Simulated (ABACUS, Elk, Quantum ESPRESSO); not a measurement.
## The equilibrium volume of SnTe

**What was measured.** The equilibrium volume of SnTe (Fm-3m) is reported as 31.45 Å³/atom at 300 K (a printed reference work). The runs below try to reproduce it.

Symmetry: Fm-3m, No. 225, cubic system. The conventional cell has a = 6.302 Å, b = 6.302 Å, c = 6.302 Å, α = 90.00°, β = 90.00°, γ = 90.00°. Around Te (site symmetry m-3m) lie 6 Sn at 3.15 Å. Around Sn (site symmetry m-3m) lie 6 Te at 3.15 Å.

```csv
rung,level,program and potentials,cutoff (eV),k mesh,smearing,task,core time,chip,equilibrium volume (Å³/atom),miss,notes
GGA + dispersion,PBEsol+D4,"Quantum ESPRESSO, GBRV 1.5 PBEsol",925,7 × 7 × 7,fermi-dirac 0.05,relaxation of cell and atoms,2.2 min,Arm Neoverse V1,30.01,-4.6 %,-
GGA + dispersion,PW91+D4,"Quantum ESPRESSO, PseudoDojo 0.4.1 SR PBE standard",1088,7 × 7 × 7,fermi-dirac 0.05,equation of state,2.2 min,INTEL XEON PLATINUM 8581C Emerald Rapids,31.66,+0.7 %,potentials made for PBE
GGA + dispersion,BLYP+D4,"Quantum ESPRESSO, PseudoDojo 0.4.1 SR PBE standard",1088,7 × 7 × 7,fermi-dirac 0.05,equation of state,2.3 min,INTEL XEON PLATINUM 8581C Emerald Rapids,32.68,+3.9 %,potentials made for PBE
GGA + dispersion,PBEsol+D3(BJ),"Quantum ESPRESSO, GBRV 1.5 PBEsol",925,7 × 7 × 7,fermi-dirac 0.05,relaxation of cell and atoms,2.8 min,Arm Neoverse V1,29.69,-5.6 %,-
GGA,PBE,"ABACUS, PseudoDojo NC SR 0.4.1 PBE standard, plane waves",1129,7 × 7 × 7,fermi-dirac 0.05,equation of state,-,Intel Xeon Platinum 8375C Ice Lake,32.90,+4.6 %,-
LDA,LDA,"Elk, all-electron APW+lo, large basis",-,7 × 7 × 7,fermi-dirac 0.05,equation of state,-,AMD EPYC 7R13 Zen 3,30.26,-3.8 %,-
```

Times are single runs on shared hosts and different chips, so they are rough; meshes, cutoffs and the tasks' sizes weigh on the time. All rows: no spin polarisation. Smearing widths are in eV. Meshes are those of the run's cell of 2 atoms unless a note names another. Relaxations start from the cell shown or near it and stop with a little pressure left. The cell shown, of 31.28 Å³ an atom, is the runs' start and not the measured value. Misses use the values as printed. Runs on faulty files, with rough fits or with known faults for this quantity aren't shown. No row holds spin-orbit coupling.

By rung: LDA 30.26; GGA + dispersion 29.69 to 32.68; GGA 32.90 (Å³/atom). Measured: 31.45 Å³/atom at 300 K (a printed reference work). Closest is PW91+D4 (+0.7 %), and PBE misses by +4.6 % on plain settings. The runs are for a static lattice, while measurements hold temperature and zero-point motion.

Quantum ESPRESSO was version 7.5.
